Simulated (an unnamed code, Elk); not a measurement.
## Ti L2,3-edge absorption of TiRh

```xyz
2
Lattice="2.9880 0.0000 0.0000 0.0000 2.9880 0.0000 0.0000 0.0000 3.3500" Properties=species:S:1:pos:R:3 pbc="T T T"
Ti    1.4940    1.4940    1.6750
Rh    0.0000    0.0000    0.0000
```

Atom numbers follow the list: Ti1, Rh2.

Conventional cell: a = 2.988 Å, b = 2.988 Å, c = 3.350 Å, α = 90.00°, β = 90.00°, γ = 90.00°. Ti (atom 1) has 8 Rh at 2.70 Å and 4 Ti at 2.99 Å as nearest neighbours. Around Rh (atom 2) lie 8 Ti at 2.70 Å and 4 Rh at 2.99 Å.

The cell is COD entry 1523124, as deposited and not checked against the literature; nothing was relaxed.

Spin polarisation is left out, and whether a magnetic state lies lower isn't shown here.

Theory: DFT, PBE, all-electron APW+lo, Dirac cores, scalar-relativistic bands with second-variational spin-orbit coupling (Elk 11.2.3 with local patches).

Numerical set-up: a Γ-centred 10×10×9 k mesh, Fermi–Dirac smearing of 0.272 eV, R·Kmax = 8 on the mean sphere radius, lmax = 10, no spin polarisation; the unnamed code's LAPW agrees with Elk's plain run of this crystal in finding no gap (where the two part, Elk's levels and gaps are left out); second-variational spin–orbit splittings of p shells run somewhat low.

The Ti 2p shell is put among the bands by a local orbital, and Im ε is summed over dipole transitions between independent particles: no core hole and no many-body shifts, Lorentzian width 0.27 eV, then smoothed by a Gaussian of σ = 0.45 eV. The mean is that of the xx, yy and zz components. Energies count from the threshold (the core level to the lowest empty state), 437 eV on the Kohn–Sham scale; measured edges lie higher. Transitions from the deeper spin–orbit partner start 5.7 eV higher, and overlap the range shown. Heights depend on the basis, and the smearing of the occupations adds weight just under the threshold. Peak positions grow less certain, by 1 to 2 eV, past some 12 eV over an onset, and fine ripples come from the finite k mesh.

Task: Where do the distinct peaks (prominence of 5 units or more within the range shown) of the orientation-averaged spectrum lie (height, with the largest as 100)?

Result: 1.9 eV (100), 8.0 eV (59).

Task: Tabulate the spectrum, scaled to 100 at the maximum of the mean.

Result: 
```json
{"E − threshold (eV)": "-1.4", "mean": "6", "E ∥ x": "6", "E ∥ y": "6", "E ∥ z": "5"}
{"E − threshold (eV)": "-0.7", "mean": "14", "E ∥ x": "14", "E ∥ y": "14", "E ∥ z": "14"}
{"E − threshold (eV)": "0.0", "mean": "41", "E ∥ x": "42", "E ∥ y": "42", "E ∥ z": "39"}
{"E − threshold (eV)": "0.7", "mean": "78", "E ∥ x": "79", "E ∥ y": "79", "E ∥ z": "77"}
{"E − threshold (eV)": "1.4", "mean": "97", "E ∥ x": "94", "E ∥ y": "94", "E ∥ z": "103"}
{"E − threshold (eV)": "2.1", "mean": "100", "E ∥ x": "98", "E ∥ y": "98", "E ∥ z": "105"}
{"E − threshold (eV)": "2.8", "mean": "82", "E ∥ x": "82", "E ∥ y": "82", "E ∥ z": "81"}
{"E − threshold (eV)": "3.4", "mean": "46", "E ∥ x": "47", "E ∥ y": "47", "E ∥ z": "44"}
{"E − threshold (eV)": "4.1", "mean": "32", "E ∥ x": "32", "E ∥ y": "32", "E ∥ z": "30"}
{"E − threshold (eV)": "4.8", "mean": "27", "E ∥ x": "27", "E ∥ y": "27", "E ∥ z": "26"}
{"E − threshold (eV)": "5.5", "mean": "30", "E ∥ x": "31", "E ∥ y": "31", "E ∥ z": "29"}
{"E − threshold (eV)": "6.2", "mean": "45", "E ∥ x": "45", "E ∥ y": "45", "E ∥ z": "43"}
{"E − threshold (eV)": "6.9", "mean": "55", "E ∥ x": "54", "E ∥ y": "54", "E ∥ z": "57"}
{"E − threshold (eV)": "7.6", "mean": "57", "E ∥ x": "56", "E ∥ y": "56", "E ∥ z": "61"}
{"E − threshold (eV)": "8.2", "mean": "57", "E ∥ x": "56", "E ∥ y": "56", "E ∥ z": "60"}
{"E − threshold (eV)": "8.9", "mean": "42", "E ∥ x": "42", "E ∥ y": "42", "E ∥ z": "42"}
{"E − threshold (eV)": "9.6", "mean": "31", "E ∥ x": "33", "E ∥ y": "33", "E ∥ z": "29"}
{"E − threshold (eV)": "10.3", "mean": "27", "E ∥ x": "27", "E ∥ y": "27", "E ∥ z": "25"}
{"E − threshold (eV)": "11.0", "mean": "22", "E ∥ x": "23", "E ∥ y": "23", "E ∥ z": "22"}
{"E − threshold (eV)": "11.7", "mean": "20", "E ∥ x": "20", "E ∥ y": "20", "E ∥ z": "20"}
{"E − threshold (eV)": "12.4", "mean": "18", "E ∥ x": "18", "E ∥ y": "18", "E ∥ z": "17"}
{"E − threshold (eV)": "13.1", "mean": "17", "E ∥ x": "17", "E ∥ y": "17", "E ∥ z": "16"}
{"E − threshold (eV)": "13.7", "mean": "17", "E ∥ x": "17", "E ∥ y": "17", "E ∥ z": "18"}
{"E − threshold (eV)": "14.4", "mean": "21", "E ∥ x": "21", "E ∥ y": "21", "E ∥ z": "22"}
{"E − threshold (eV)": "15.1", "mean": "21", "E ∥ x": "21", "E ∥ y": "21", "E ∥ z": "21"}
{"E − threshold (eV)": "15.8", "mean": "21", "E ∥ x": "21", "E ∥ y": "21", "E ∥ z": "21"}
{"E − threshold (eV)": "16.5", "mean": "19", "E ∥ x": "19", "E ∥ y": "19", "E ∥ z": "19"}
{"E − threshold (eV)": "17.2", "mean": "18", "E ∥ x": "18", "E ∥ y": "18", "E ∥ z": "17"}
{"E − threshold (eV)": "17.9", "mean": "16", "E ∥ x": "17", "E ∥ y": "17", "E ∥ z": "16"}
```

Wall time with 2 atoms in the input: unnamed code, 27 s, on one thread (processor not recorded). The unnamed code was a development build.
